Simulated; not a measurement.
## Ti on a Si site in SiC

Method: DFT PBE, scalar-relativistic, plane waves, PAW. Settings: 420 eV cutoff, 4×4×2 k-mesh, Gaussian smearing of 0.01 eV, collinear spin.

Host crystal, relaxed:

```
Si C
1.0
     3.09412    0.00000    0.00000
    -1.54706    2.67959    0.00000
     0.00000    0.00000   10.12934
Si C
4 4
Direct
  0.66667 0.33333 0.93784
  0.33333 0.66667 0.43784
  0.00000 0.00000 0.68790
  0.00000 0.00000 0.18790
  0.66667 0.33333 0.74981
  0.33333 0.66667 0.24981
  0.00000 0.00000 0.50045
  0.00000 0.00000 0.00045
```

Supercell of 32 atoms, rows in host cell vectors: 0 -2 0; -2 0 0; 0 0 -1. Atoms relax at the host's cell from a start displaced at random by 0.06 Å near the defect, so other minima may exist. The cell is small, so energies carry finite-size errors of tenths of an eV. The host's Kohn–Sham gap is 2.22 eV. Atoms are taken from and returned to the elements' standard states. Charged cells are corrected for image charges with the computed static dielectric tensor (mean 10.6) and aligned with the host's potential at far atoms (alignment terms reach 0.30 eV; the program doubts the alignment in some charges, where it is up to 0.30 eV). No band-filling term is added, and the Fermi level counts from the host's valence band top.

Starting moments were lost in some runs.

Defect: Ti on a Si site set at (0.667, 0.333, 0.938) of the host cell. Before relaxation its nearest neighbours are 3 C at 1.90 Å, 1 C at 1.91 Å.

```tsv
charge	E_f at the valence band top (eV)	over the neutral state (eV)	moment (μB)	largest move (Å)	atoms near the site
0	1.27	0.00	0.00	0.12	3 C at 1.99 Å, 1 C at 2.00 Å
-1	3.63	2.37	0.63	0.16	3 C at 2.00 Å, 1 C at 2.02 Å
```

Among the charges computed the stable one is 0 at the valence band top and stays so across the gap. In charge -1 the extra carrier would gain by moving to a band edge of the host, so it isn't bound in the gap. In charge -1 the cell has partly filled bands: a level of the defect may be part filled, the carrier may sit in the host's bands, or levels may cross between the k points, so transitions that involve it are doubtful. Other sites of the defect weren't tried. Fractional moments come from partly filled bands of the small cell.

Cost: 3 runs of about 53 core-minutes in all, on Intel Xeon Processor @ 2.50GHz (Skylake/Cascade Lake) (shared hosts).